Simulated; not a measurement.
The system is TiO2.

```
CELL_PARAMETERS angstrom
1.49733 0.86448 6.98154
-1.49733 0.86448 6.98154
0.00000 -1.72897 6.98154
ATOMIC_POSITIONS crystal
Ti 0.00000 0.00000 0.00000
O 0.37953 0.37953 0.37953
O 0.62047 0.62047 0.62047
```

Measurements of this composition are mostly on another form, of space group No. 141.

Base run:

* Program: an electronic-structure code
* Functional: LDA
* Potentials or basis: all-electron LAPW, scalar-relativistic
* Cutoff: 364 eV (chosen from the basis error)
* Basis error allowed: 0.002 eV/atom
* k mesh: 10 × 10 × 10
* Occupations: fermi-dirac, width 0.05 eV
* Spin: no spin polarisation

Its results: band gap on the k mesh 2.62 eV, indirect (least direct gap 2.79 eV); pressure -7.5 GPa; largest force 0.819 eV/Å.

**Question.** After a change of settings the same cell gave: band gap on the k mesh 2.69 eV, indirect (least direct gap 2.87 eV); pressure -0.7 GPa; largest force 0.093 eV/Å. Which change was it?
A. functional from LDA to PBEsol
B. functional from LDA to r2SCAN
C. functional from LDA to PBE

**Answer.** C.

PBE binds less tightly than LDA, so the same cell stands under more pressure.

Wall times with 3 atoms in the input: LDA band structure, 84 s; r2SCAN band structure, 85 s; PBE band structure, 90 s; PBEsol band structure, 96 s. They ran on 2 threads of Intel Xeon at 2.5 GHz (Skylake/Cascade Lake). The times give a sense of scale, and aren't a controlled comparison. The hosts were shared, so the times are rough. The program was a development build.
